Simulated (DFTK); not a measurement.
# LiBr (Fm-3m) in DFTK: reference runs

Reference runs on LiBr: the cell as given.

Program: DFTK 0.8.2. These are calculated values, not measurements. Logs are shortened: lines on timing, memory, paths and dates and some standing lists are left out, and cuts for length are marked.

**1. Starting point**

The structure is cubic, space group Fm-3m (No. 225). The conventional cell has a = 5.501 Å, b = 5.501 Å, c = 5.501 Å, α = 90.00°, β = 90.00°, γ = 90.00°. Br (site symmetry m-3m) has 6 Li at 2.75 Å as nearest neighbours. Around Li (site symmetry m-3m) lie 6 Br at 2.75 Å.

**2. Single point, PBEsol**

Contents of run.jl:

```julia
using DFTK
using PseudoPotentialData
using Unitful, UnitfulAtomic
using LinearAlgebra, Printf
include("save.jl")
disable_threading()

# lattice vectors are the columns
lattice = austrip(1u"Å") * [           0.0        2.75065        2.75065;
                  2.75065            0.0        2.75065;
                  2.75065        2.75065            0.0]
symbols   = [:Br, :Li]
positions = [[0.5, 0.5, 0.5],
             [0.0, 0.0, 0.0]]
pseudopotentials = PseudoFamily("dojo.nc.sr.pbesol.v0_4_1.standard.upf")
elements = Dict(s => ElementPsp(s, pseudopotentials) for s in unique(symbols))
atoms    = [elements[s] for s in symbols]

build_model(lattice, positions; symmetries=true) =
    model_DFT(lattice, atoms, positions;
              functionals=PBEsol(),
              temperature=austrip(0.05u"eV"),
              smearing=Smearing.FermiDirac(),
              symmetries)
Ecut  = 37.0  # hartree
kgrid = [8, 8, 8]
tol   = 1e-6
to_GPa = ustrip(uconvert(u"GPa", 1u"hartree/bohr^3"))

model = build_model(lattice, positions)
basis = PlaneWaveBasis(model; Ecut, kgrid)
display(basis)
scfres = self_consistent_field(basis;
                               tol,
                               nbandsalg=AdaptiveBands(model; n_bands_converge=10))
display(scfres.energies)
@printf "Fermi level: %.6f eV\n" ustrip(auconvert(u"eV", something(scfres.εF, NaN)))
forces = compute_forces_cart(scfres)
println("Forces (eV/Å)")
for (s, f) in zip(symbols, forces)
    @printf "%-3s %12.6f %12.6f %12.6f\n" s ustrip.(auconvert.(u"eV/Å", f))...
end
stress = compute_stresses_cart(scfres)
println("Stress (GPa)")
display(round.(stress * to_GPa; digits=4))
println("Levels at the first k-point (eV): ", round.(ustrip.(auconvert.(u"eV", scfres.eigenvalues[1][1:scfres.n_bands_converge])); digits=4))
save_scf!(scfres; forces, stress)
```

Potentials or basis: dojo.nc.sr.pbesol.v0_4_1.standard.upf (PBEsol).

Started as:

```console
julia --threads=1 run.jl  # save.jl only writes the numbers to a file and isn't shown; printed stress counts tension as positive; times include loading and compiling
```

Output:

```text
PlaneWaveBasis discretization:

    Ecut                 : 37.0 Ha
    fft_size             : (45, 45, 45), 91125 total points
    kgrid                : MonkhorstPack([8, 8, 8])
    num.   red. kpoints  : 512
    num. irred. kpoints  : 29

    Discretized Model(gga_x_pbe_sol+gga_c_pbe_sol, 3D):
        lattice (in Bohr)    : [0         , 5.19798   , 5.19798   ]
                               [5.19798   , 0         , 5.19798   ]
                               [5.19798   , 5.19798   , 0         ]
        unit cell volume     : 280.89 Bohr³

        atoms                : BrLi
        pseudopot. family    : PseudoFamily("dojo.nc.sr.pbesol.v0_4_1.standard.upf")

        num. electrons       : 10
        spin polarization    : none
        temperature          : 0.0018375 Ha
        smearing             : DFTK.Smearing.FermiDirac()

        terms                : Kinetic()
                               AtomicLocal()
                               AtomicNonlocal()
                               Ewald(nothing)
                               PspCorrection()
                               Hartree()
                               Xc(gga_x_pbe_sol, gga_c_pbe_sol)
                               Entropy()
n     Energy            log10(ΔE)   log10(Δρ)   Diag   Δtime
---   ---------------   ---------   ---------   ----   ------
  1   -22.98385398134                   -1.40    4.5    5.25s
  2   -22.98442241573       -3.25       -2.15    1.0    2.96s
  3   -22.98445103691       -4.54       -2.65    2.9    3.09s
  4   -22.98445182896       -6.10       -3.36    2.1    3.15s
  5   -22.98445197259       -6.84       -4.39    2.4    3.39s
  6   -22.98445197500       -8.62       -5.28    2.9    3.70s
  7   -22.98445197502      -10.74       -6.02    2.8    3.70s
Energy breakdown (in Ha):
    Kinetic             9.5576886
    AtomicLocal         -12.2133211
    AtomicNonlocal      -2.2623179
    Ewald               -14.9909711
    PspCorrection       0.4826870
    Hartree             3.2489945
    Xc                  -6.8072120
    Entropy             0.0000000

    total               -22.984451975020
Fermi level: 3.002204 eV
Forces (eV/Å)
Br      0.000000     0.000000    -0.000000
Li     -0.000000     0.000000     0.000000
Stress (GPa)
3×3 StaticArraysCore.SMatrix{3, 3, Float64, 9} with indices SOneTo(3)×SOneTo(3):
 1.3079  0.0     0.0
 0.0     1.3079  0.0
 0.0     0.0     1.3079
Levels at the first k-point (eV): [-43.0706, -12.8404, 0.6197, 0.6197, 0.6197, 5.3847, 11.0272, 11.0272, 11.0272, 12.8074]
```

Run time: 75 s. Hardware: 1 thread of Intel Xeon Platinum 8488C (Sapphire Rapids), shared host; peak memory 1.6 GiB.

Results:

- Free energy: -625.4388 eV
- Pressure: -1.3 GPa
- Band gap on the k mesh: 4.77 eV, direct
